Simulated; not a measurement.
# Li2O (Fm-3m): reference runs

Aim: a first look at Li2O with PBE, on the cell as given and on a disturbed one.

Everything below comes from runs of the program. Logs are shortened: lines on timing, memory, paths and dates and some standing lists are left out, and cuts for length are marked.

### Step 1. Starting point

Symmetry: Fm-3m, No. 225, cubic system. The conventional cell has a = 4.654 Å, b = 4.654 Å, c = 4.654 Å, α = 90.00°, β = 90.00°, γ = 90.00°. Around O (site symmetry m-3m) lie 8 Li at 2.02 Å. Around Li (site symmetry -43m) lie 4 O at 2.02 Å.

The cell comes from a database or a generator and needn't be the stable form of this composition.

### Step 2. Single point, PBE

input.yaml

```yaml
crystal:
  lattice:
    - [0.0, 2.3268543819, 2.3268543819]
    - [2.3268543819, 0.0, 2.3268543819]
    - [2.3268543819, 2.3268543819, 0.0]
  atoms:
    - { symbol: O, position: [0.0, 0.0, 0.0] }
    - { symbol: Li, position: [0.25, 0.25, 0.25] }
    - { symbol: Li, position: [0.75, 0.75, 0.75] }
hamiltonian:
  xc: pbe
  pseudopotentials: { kind: paw }
kpoints:
  mp_grid: { grid: [10, 10, 10] }
scf:
  occupations: { method: fermi_dirac, width: 0.05 }
output:
  forces: true
  stress: true
  eigenvalues: true
```

Potentials or basis: built-in PAW.

Launch:

```bash
> dft run input.yaml --threads 2 --pin off --max-ram 5120MiB --backend cpu --events-out ev --progress --plain --runs-dir out
```

What it wrote:

```text
Warning: RAYON_NUM_THREADS=2 ignored (pool sized by the plan → 2); use --threads N
Engine: dft, aarch64-unknown-linux-gnu
Pseudopotentials: kind: paw
Pseudopotential: O, paw, valence charge 6, recommended cutoff 420 eV (normal), O.paw
Pseudopotential: Li, paw, valence charge 3, recommended cutoff 420 eV (normal), Li.paw
Functional definition: PBE
  parameter kappa = 0.804
  parameter beta = 0.06672455060314922
  exchange = pbe_x(kappa = kappa, mu = beta*pi^2/3)
  correlation = pbe_c(beta = beta)
Crystal: 3 atoms, lattice volume = 25.196 Å³
Basis set: ecut = 420 eV, 531 PW (Γ), exchange–correlation on 48×48×48 points (8 copies of the dense FFT grid, shifted against one another)
Bands: 10, of which v1, the nominal top of the filled ones, is band 6 counted from 1 (5 counted from 0)
Symmetry: 48 space group operations
Space group: Fm-3m (ITA 225), of the structure as read, at distance tolerance 2.9e-5 Å
k-points: 47 of 1000
Non-local potential: O, projectors of the file, l = 0: 2, l = 1: 2, l = 2: 1
Non-local potential: Li, projectors of the file, l = 0: 3, l = 1: 2, l = 2: 1
PAW form: soft (Blöchl's): semilocal exchange-correlation on the pseudo side does not see the compensation charge
PAW one-centre angular grid: O, 110 points (default); XC on 64 Gauss nodes
PAW one-centre angular grid: Li, 110 points (default); XC on 64 Gauss nodes
Initial density: superposition of atomic densities (neutral atoms: chi_scale 0, normalization atom), corrected by the library's trained network
Initial wavefunctions: pseudopotential atomic-orbital guess
Functional: x = pbe(κ = 0.804, μ = 0.2195149727645171), c = pbe(β = 0.06672455060314922)
SCF iter   1: F=—  HF=-979.860752 eV  |F-HF|=—  |Δ(HF+E_count)|=         —  Δρ=4.84e-4  dr2=1.11e-5  ethr=1.77e-3  ⟨swp⟩=5.1  Hψ=2634  notcnv=0
preconditioner: auto → none  [insulator: Δε(μ)=4.945 eV  Ē_g=15.719 eV  σ=0.050 eV  W_gap=1.00  n_scr=8 (ndim 8)  ℏωp=20.9 eV  f_vac=0.000  D(μ)=0.00/eV (n_scr^D=0)  ε∞_Penn≈2.8]
SCF iter   2: F=—  HF=-979.860732 eV  |F-HF|=—  |Δ(HF+E_count)|=   2.00e-5  Δρ=5.71e-4  dr2=6.52e-5  ethr=9.28e-8  ⟨swp⟩=2.4  Hψ=1110  notcnv=0
SCF iter   3: F=—  HF=-979.860740 eV  |F-HF|=—  |Δ(HF+E_count)|=   7.38e-6  Δρ=2.43e-4  dr2=1.18e-5  ethr=9.28e-8  ⟨swp⟩=2.0  Hψ=658  notcnv=0
SCF iter   4: F=—  HF=-979.860747 eV  |F-HF|=—  |Δ(HF+E_count)|=   7.23e-6  Δρ=4.13e-5  dr2=1.77e-7  ethr=9.28e-8  ⟨swp⟩=2.0  Hψ=626  notcnv=0
iter 5 did not close the SCF: its close was put off for the readings that it lacked (scf_convergence_deferred on its scf_iter line)
SCF iter   5: F=-979.860747 eV  HF=-979.860747 eV  |F-HF|=7.38e-9  |Δ(HF+E_count)|=   3.05e-8  Δρ=7.56e-6  dr2=1.03e-8  ethr=1.48e-9  ⟨swp⟩=2.4  Hψ=658  notcnv=0
SCF iter   6: F=-979.860747 eV  HF=-979.860747 eV  |F-HF|=8.49e-10  |Δ(HF+E_count)|=   1.38e-9  Δρ=2.35e-6  dr2=1.09e-9  ethr=8.56e-11  ⟨swp⟩=2.0  Hψ=1286  notcnv=0
SCF 1 converged in 6 iterations: F = -979.860747 eV  dr2 = 1.09e-9
SCF converged after 6 iterations
Free energy (F): -979.860747 eV
Harris-Foulkes:  -979.860747 eV  (|F-HF|=8.49e-10)
Internal energy: -979.860747 eV  (E = F + TS)
E sigma→0 (E₀):  -979.860747 eV
Fermi energy:    5.298542 eV
--- Per-component energies (eV) ---
  E_band       = -175.527189
  E_kinetic    = 222.122806
  E_local      = -573.268177  (includes V_loc(G=0)·N_el)
  E_nonlocal   = -18.155374
  E_hartree    = 189.725209
  E_xc         = -97.415099
  E_vxc        = -124.654880  (∫ρ·V_xc dr)
  E_paw        = -200.157572  (= ΣΔE_a)
  E_vpaw       = -61.023910  (= ΣTr[D̂ρ^β])
  E_aug_tail   = 0.002582  (compensation charges beyond the density's cutoff)
  E_ewald      = -502.715121
  E_smearing   = -0.000000  (= −TS)
  E_closure    = 0.000000  (closes the sum)
  Σ components = -979.860747   (vs F -979.860747, Δ=0.00e0)
--- Forces (eV/Å), atoms counted from 1 ---
  atom   1  O     -0.00000000     0.00000000    -0.00000000
  atom   2  Li    -0.00000000     0.00000000     0.00000000
  atom   3  Li     0.00000000    -0.00000000    -0.00000000
  max |Σ_I F_I| component: 1.85e-17 eV/Å
--- Stress (GPa, compression-positive) ---
       -1.369214       0.000000       0.000000
        0.000000      -1.369214      -0.000000
        0.000000      -0.000000      -1.369214
  P = ⅓ Tr σ = -1.3692 GPa (-13.692 kbar)
--- Band table (eV; the first three rows and the last of 47) ---
  k-point 0: bands = ["-40.2213", "-39.9142", "-12.6258", "2.7806", "2.7806", "2.7806", "7.8861", "14.5971", "14.5971", "14.5971"]
  k-point 1: bands = ["-40.2126", "-39.9206", "-12.6066", "2.4462", "2.7350", "2.7350", "8.1635", "14.6053", "14.7390", "14.7390"]
  k-point 2: bands = ["-40.1878", "-39.9396", "-12.5547", "1.6783", "2.6201", "2.6201", "8.8600", "14.5054", "15.0029", "15.0029"]
  k-point 46: bands = ["-40.0671", "-40.0361", "-12.3488", "1.0495", "1.2831", "1.3567", "9.5700", "13.4199", "16.4679", "16.8069"]
```

It took 1.1 s on 2 threads of Arm Neoverse V1, shared host; peak memory 0.27 GiB.

Results:

```
Free energy            : -979.8607 eV
Pressure               : -1.4 GPa
Band gap on the k mesh : 4.95 eV, indirect (least direct gap 5.11 eV)
```

Caveat: the pressure holds a Pulay correction of +0.5 GPa for the finite cutoff.

### Step 3. Single point, PBE (atoms moved at random, drawn with an rms of 0.05 Å)

input.yaml, as its differences from that of step 2:

```diff
@@ -6,5 +6,5 @@
   atoms:
-    - { symbol: O, position: [0.0, 0.0, 0.0] }
-    - { symbol: Li, position: [0.25, 0.25, 0.25] }
-    - { symbol: Li, position: [0.75, 0.75, 0.75] }
+    - { symbol: O, position: [-0.014827, 0.007078, 0.015807] }
+    - { symbol: Li, position: [0.257083, 0.234742, 0.275052] }
+    - { symbol: Li, position: [0.751298, 0.739979, 0.753516] }
 hamiltonian:
```

Potentials or basis: built-in PAW.

Launch:

```bash
> dft run input.yaml --threads 2 --pin off --max-ram 5120MiB --backend cpu --events-out ev --progress --plain --runs-dir out
```

Wall time 5.9 s (2 threads of Arm Neoverse V1, shared host); peak memory 0.44 GiB.

Results (log left out):

```yaml
Free_energy: -979.8423 eV
Pressure: -1.1 GPa
Largest_force: 0.304 eV/Å
Band_gap_on_the_k_mesh: 4.88 eV, indirect (least direct gap 5.03 eV)
```

Forces in eV/Å, atoms in the order of the input:
```
O   -0.226  0.187  0.007
Li  -0.012 -0.304 -0.019
Li   0.237  0.116  0.012
```

Stress tensor (GPa, compression positive):
```
-1.14 -0.22  0.07
-0.22 -1.00  0.04
 0.07  0.04 -1.12
```

Levels at points of the mesh, in eV from the valence-band top:
```csv
k point,band 4,band 5,band 6,band 7,band 8,band 9
"(0.00, 0.00, 0.00)",-0.14,-0.07,0.00,5.03,11.77,11.77
"(0.00, 0.00, -0.50)",-2.74,-0.52,-0.44,9.09,9.36,11.86
"(0.00, -0.50, 0.00)",-2.78,-0.57,-0.43,8.98,9.56,11.68
"(0.00, -0.50, -0.50)",-1.65,-1.44,-1.38,4.89,13.19,13.31
"(-0.50, 0.00, 0.00)",-2.76,-0.56,-0.42,9.02,9.48,11.73
"(-0.50, 0.00, -0.50)",-1.65,-1.46,-1.36,4.89,13.14,13.34
"(-0.50, -0.50, 0.00)",-1.64,-1.40,-1.40,4.88,13.15,13.27
"(-0.50, -0.50, -0.50)",-2.81,-0.56,-0.47,8.92,9.66,11.69
```

Caveat: the pressure holds a Pulay correction of +0.5 GPa for the finite cutoff.
